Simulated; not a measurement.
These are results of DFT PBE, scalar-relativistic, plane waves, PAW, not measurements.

Settings: cutoff 420 eV, Γ-centred mesh 8×8×8 on the computed 4-atom cell, Gaussian smearing of 0.02 eV; no spin polarisation.

Structure with the computed forces (eV/Å) in the last three columns:

```xyz
4
Lattice="2.0868 -5.4216 0.0000 2.0868 5.4216 0.0000 0.0000 0.0000 4.1890" Properties=species:S:1:pos:R:3:forces:R:3 pbc="T T T" pressure_GPa=1.24
Sn    2.0868   -4.1386    1.0473    0.0000    0.1350    0.0000
Sn    2.0868    4.1386    3.1418    0.0000   -0.1350    0.0000
S     2.0868   -1.6016    1.0473    0.0000    0.3340    0.0000
S     2.0868    1.6016    3.1418    0.0000   -0.3340    0.0000
```

Stress tensor (GPa, compression positive):

```
-1.40  0.00  0.00
 0.00  6.17  0.00
 0.00  0.00 -1.05
```

This form isn't the usual stable structure of the compound, though it has been observed.

Run time: the PBE single point behind this (4 atoms in its input) took 17 s of wall time on one thread (processor not recorded). The program was a development build.
